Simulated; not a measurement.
Convergence test, CdAu

These are results of an electronic-structure code, DFT PBE, scalar-relativistic, plane waves, PAW, not measurements.

```
Cd Au
1.0
     3.09228    0.00943    0.00532
    -1.53797    2.67538    0.00667
     0.00792    0.01604    4.62437
Cd Au
1 1
Cartesian
  -0.0112 0.0239 0.0927
  -0.0194 1.7625 2.3177
```

The Γ-centred k-mesh is 10×10×6, the occupation rule is Gaussian smearing, 0.1 eV and the spin treatment is unpolarised. The valence charge of the PAW sets is Cd 20, Au 19.

The atoms stay fixed while the plane-wave cutoff is varied. ΔE is the energy extrapolated to zero smearing, less that of the reference run (600 eV). The cell was strained and its atoms displaced at random, so that forces don't vanish. Spin–orbit coupling is left out. Pressure is positive in compression and holds a correction for the finite cutoff (Pulay stress).

```
cutoff (eV)  ΔE (meV/atom) P (GPa) largest change of a force component (eV/Å) plane waves at Γ
        200          11234    14.71                                       0.824               263
        250           1389     3.43                                       0.219               313
        300            117     2.17                                       0.009               449
        350           6.19     2.54                                       0.000               579
        420           1.73     2.53                                       0.001               735
        600           0.00     2.53                                       0.000              1299
```

Timing: 6 timed runs behind this (PBE single point; inputs of 2 atoms) took 6.2 to 21 s of wall time each (median 8.8 s), on 2 threads (processor not recorded). The program was a development build.
